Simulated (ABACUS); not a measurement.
# BaO (Fm-3m) in ABACUS: notebook, part 2 of 2

ABACUS 3.10.1. Earlier steps stand in the parts before.

## 3. Single point, PBE

INPUT

```
INPUT_PARAMETERS
suffix              BaO
calculation         scf
basis_type          lcao
pseudo_dir          ./
orbital_dir         ./
symmetry            1
dft_functional      pbe
ecutwfc             100
pseudo_rcut         10
nspin               1
nbands              18
ks_solver           genelpa
smearing_method     fd
smearing_sigma      0.00367493
scf_thr             1e-07
scf_nmax            100
mixing_type         broyden
mixing_beta         0.7
cal_force           1
cal_stress          1
out_mul             1
out_chg             1
out_pot             2
out_elf             1
```

STRU

```
ATOMIC_SPECIES
Ba 137.3270 Ba_ONCV_PBE-1.2.upf
O 15.9990 O_ONCV_PBE-1.2.upf

NUMERICAL_ORBITAL
Ba_confined-atom_9au_4s3p3d1f.orb
O_confined-atom_6au_3s3p2d1f.orb

LATTICE_CONSTANT
1.8897261246

LATTICE_VECTORS
0.0000000000 2.7500000000 2.7500000000
2.7500000000 0.0000000000 2.7500000000
2.7500000000 2.7500000000 0.0000000000

ATOMIC_POSITIONS
Cartesian

Ba
0.0
1
0.0000000000 0.0000000000 0.0000000000 1 1 1

O
0.0
1
2.7500000000 2.7500000000 2.7500000000 1 1 1
```

KPT

```
K_POINTS
0
Gamma
7 7 7 0 0 0
```

Potentials or basis: SG15 ONCV 1.2 PBE, TZDP LCAO (the cutoffs set its grid).

Command:

```console
OMP_NUM_THREADS=1 mpirun -np 4 abacus > log
```

running log:

```text
ABACUS v3.10.1

               Atomic-orbital Based Ab-initio Computation at UStc

 ------------------------------------------------------------------------------------

 READING GENERAL INFORMATION
                           global_out_dir = OUT.BaO/
                           global_in_card = INPUT
                               pseudo_dir = ./
                              orbital_dir = ./
                                    DSIZE = 4
                                    GSIZE = 1

 READING UNITCELL INFORMATION
                                    ntype = 2
                  lattice constant (Bohr) = 1.88973
              lattice constant (Angstrom) = 1

 READING ATOM TYPE 1
                               atom label = Ba
                      L=0, number of zeta = 4
                      L=1, number of zeta = 3
                      L=2, number of zeta = 3
                      L=3, number of zeta = 1
             number of atom for this type = 1

 READING ATOM TYPE 2
                               atom label = O
                      L=0, number of zeta = 3
                      L=1, number of zeta = 3
                      L=2, number of zeta = 2
                      L=3, number of zeta = 1
             number of atom for this type = 1

                        TOTAL ATOM NUMBER = 2
CARTESIAN COORDINATES ( UNIT =       1.889726124600 Bohr ).
    atom                   x                   y                   z     mag                  vx                  vy                  vz
tauc_Ba1            0.0000000000        0.0000000000        0.0000000000  0.0000        0.0000000000        0.0000000000        0.0000000000
tauc_O1            2.7500000000        2.7500000000        2.7500000000  0.0000        0.0000000000        0.0000000000        0.0000000000

                          Volume (Bohr^3) = 280.689
                             Volume (A^3) = 41.5937

 Lattice vectors: (Cartesian coordinate: in unit of a_0)
                   +0               +2.75               +2.75
                +2.75                  +0               +2.75
                +2.75               +2.75                  +0
 Reciprocal vectors: (Cartesian coordinate: in unit of 2 pi/a_0)
            -0.181818           +0.181818           +0.181818
            +0.181818           -0.181818           +0.181818
            +0.181818           +0.181818           -0.181818
 The esolver type has been set to : ksdft_lcao

                PAO radial cut off (Bohr) = 10

 Read in pseudopotential file is Ba_ONCV_PBE-1.2.upf
                     pseudopotential type = NC
          exchange-correlation functional = PBE
                 nonlocal core correction = 0
                        valence electrons = 10
                                     lmax = 3
                           number of zeta = 0
                     number of projectors = 8
                           L of projector = 0
                           L of projector = 0
                           L of projector = 1
                           L of projector = 1
                           L of projector = 2
                           L of projector = 2
                           L of projector = 3
                           L of projector = 3
                PAO radial cut off (Bohr) = 10

 Read in pseudopotential file is O_ONCV_PBE-1.2.upf
                     pseudopotential type = NC
          exchange-correlation functional = PBE
                 nonlocal core correction = 0
                        valence electrons = 6
                                     lmax = 1
                           number of zeta = 0
                     number of projectors = 4
                           L of projector = 0
                           L of projector = 0
                           L of projector = 1
                           L of projector = 1
     initial pseudo atomic orbital number = 0
[... 123 lines left out ...]
       minimum distributed K point number = 20
[... stars of the k points ...]

[... K-POINTS CARTESIAN COORDINATES: 20 rows ...]

[... K-POINTS DIRECT COORDINATES: 20 rows ...]

 SETUP PLANE WAVES FOR WAVE FUNCTIONS
     energy cutoff for wavefunc (unit:Ry) = 100
              fft grid for wave functions = [ 48, 48, 48 ]
                    number of plane waves = 5985
                         number of sticks = 433

 PARALLEL PW FOR WAVE FUNCTIONS
     PROC   COLUMNS(POT)             PW
        1            109           1498
        2            108           1495
        3            108           1497
        4            108           1495
 --------------- sum -------------------
        4            433           5985

 SET NONLOCAL PSEUDOPOTENTIAL PROJECTORS
 SET NONLOCAL PSEUDOPOTENTIAL PROJECTORS
 max number of nonlocal projetors among all species is 8

 -------------------------------------------
 SELF-CONSISTENT
 -------------------------------------------

 SETUP SEARCHING RADIUS FOR PROGRAM TO SEARCH ADJACENT ATOMS
                  longest orb rcut (Bohr) = 9
   longest nonlocal projector rcut (Bohr) = 3.04
                     search radius (Bohr) = 24.1
              searching radius is (Bohr)) = 24.1
         searching radius unit is (Bohr)) = 1.89
                         PeriodicBoundary = 1
                        Radius(unit:lat0) = 12.7
                                   glayer = [ 6, 6, 6 ]
                             glayer_minus = [ 5, 5, 5 ]

Find the coordinate range of the input atom(unit:lat0).
                                  min_tau = [ -27.5, -27.5, -27.5 ]
                                  max_tau = [ 30.2, 30.2, 30.2 ]
                                BoxNumber = [ 11, 11, 11 ]

 SETUP EXTENDED REAL SPACE GRID FOR GRID INTEGRATION
                          real space grid = [ 48, 48, 48 ]
                 big cell numbers in grid = [ 12, 12, 12 ]
             meshcell numbers in big cell = [ 4, 4, 4 ]
                        extended fft grid = [ 18, 18, 18 ]
                dimension of extened grid = [ 49, 49, 49 ]
                            UnitCellTotal = 125
              Atom number in sub-FFT-grid = 2
    Local orbitals number in sub-FFT-grid = 64
                                ParaV.nnr = 88848
                                 init_chg = atomic

 LCAO ALGORITHM --------------- ION=   1  ELEC=   1--------------------------------

 Density error is 0.172680066613
----------------------------------------------------------
     Energy           Rydberg                 eV
----------------------------------------------------------
 E_KohnSham     -83.1600997031       -1131.4512022102
 E_Harris       -79.5736787528       -1082.6554418598
 E_Fermi        0.5532613389         7.5275066926
----------------------------------------------------------
[... 113 lines left out ...]
 Density error is 1.35459376264e-09
----------------------------------------------------------
     Energy           Rydberg                 eV
----------------------------------------------------------
 E_KohnSham     -83.6345418433       -1137.9063186889
 E_KS(sigma->0) -83.6345418433       -1137.9063186888
 E_Harris       -83.6345418571       -1137.9063188765
 E_band         -0.8443233740        -11.4876088403
 E_one_elec     -11.0476633835       -150.3111716012
 E_Hartree      14.5793917642        198.3628013680
 E_xc           -14.5911370590       -198.5226043016
 E_Ewald        -72.5751331651       -987.4353441540
 E_entropy(-TS) -0.0000000000        -0.0000000001
 E_descf        0.0000000000         0.0000000000
 E_exx          0.0000000000         0.0000000000
 E_Fermi        0.7254926240         9.8708335433
----------------------------------------------------------

 charge density convergence is achieved
 final etot is -1137.9063187 eV
 EFERMI = 9.8708335433 eV
The vacuum level is 7.3076133569 eV

 STATE ENERGY(eV) AND OCCUPATIONS    NSPIN == 1
 1/20 kpoint (Cartesian) = 0.0000 0.0000 0.0000 (1166 pws)
       1       -17.0119     0.00583090
       2       -6.22997     0.00583090
       3       -1.49350     0.00583090
       4       -1.49350     0.00583090
       5       -1.49350     0.00583090
       6        8.32973     0.00583090
[... 98 lines left out ...]
       5       -1.61288       0.139942
       6        7.28814       0.139942
[... 10 lines left out ...]
      17        19.1366    4.61878e-82
      18        19.3229    1.11315e-83

[... levels at 14 further k points ...]

 correction force for each atom along direction 1 is 1.44532e-14
 correction force for each atom along direction 2 is 1.24551e-16
 correction force for each atom along direction 3 is 2.13760e-14
------------------------------------------------------------------------------------------
 TOTAL-FORCE (eV/Angstrom)
------------------------------------------------------------------------------------------
                       Ba1         0.0000000000         0.0000000000         0.0000000000
                        O1         0.0000000000         0.0000000000         0.0000000000
------------------------------------------------------------------------------------------

----------------------------------------------------------------
 TOTAL-STRESS (KBAR)
----------------------------------------------------------------
        32.5503733354        -0.0000000000         0.0000000000
         0.0000000000        32.5503733354         0.0000000000
         0.0000000000         0.0000000000        32.5503733354
----------------------------------------------------------------
 TOTAL-PRESSURE: 32.550373 KBAR

 --------------------------------------------
 !FINAL_ETOT_IS -1137.9063186888949986 eV
 --------------------------------------------
```

Hardware: 4 MPI ranks of AMD EPYC 7R43 (Zen 3), shared host.

What came out:

```yaml
Free_energy: -1137.9063 eV
Pressure: 3.3 GPa
Band_gap_on_the_k_mesh: 2.09 eV, indirect (least direct gap 2.27 eV)
Mulliken_charges: Ba +1.04; O -1.04 e
```

Caveat: the atomic orbitals were generated for these runs and aren't a published set; Mulliken charges move with the basis; spin-orbit coupling is left out, which moves the levels of the heavy elements; an odd mesh through Γ misses points on the zone boundary, where band edges often lie; the basis of atomic orbitals isn't converged, which shifts pressures, moduli and gaps. Expect the measured gap to be larger: semilocal functionals such as PBE lack the derivative discontinuity.

## 4. The reference run

An earlier run on the cell as given: functional PBE; potentials or basis PseudoDojo NC SR 0.4.1 PBE standard; cutoff 1143 eV; density cutoff 4572 eV; basis plane waves; k mesh 8 × 8 × 8; occupations fermi-dirac, width 0.05 eV; no spin polarisation.

* Pressure: 3.8 GPa
* Band gap on the k mesh: 1.94 eV, direct

## 5. Summary

```csv
level,potentials or basis,k mesh,cutoff (eV),SCF threshold on the density,eigensolver,gap on the mesh (eV),pressure (GPa)
r2SCAN,"SG15 ONCV 1.2 PBE, DZP LCAO (the cutoffs set its grid)",6 × 6 × 6,1361,1e-07,genelpa,2.19,4.2
PBE,"SG15 ONCV 1.2 PBE, TZDP LCAO (the cutoffs set its grid)",7 × 7 × 7,1361,1e-07,genelpa,2.09,3.3
PBE,"PseudoDojo NC SR 0.4.1 PBE standard, plane waves",8 × 8 × 8,1143,1e-08,dav,1.94,3.8
```

Alike in all rows: task single point; no spin polarisation; cell as given; smearing fermi-dirac 0.05 eV.

Caveats: spin-orbit coupling is left out, which moves the levels of the heavy elements; the atomic orbitals were generated for these runs and aren't a published set (some runs); the basis of atomic orbitals isn't converged, which shifts pressures, moduli and gaps (some runs); the potentials were made for another functional, which shifts forces and pressure (some runs); an odd mesh through Γ misses points on the zone boundary, where band edges often lie (some runs); this release of the barium file is off (some runs).

Total energies depend on the potentials used, so only differences within one code and one set of settings carry meaning.
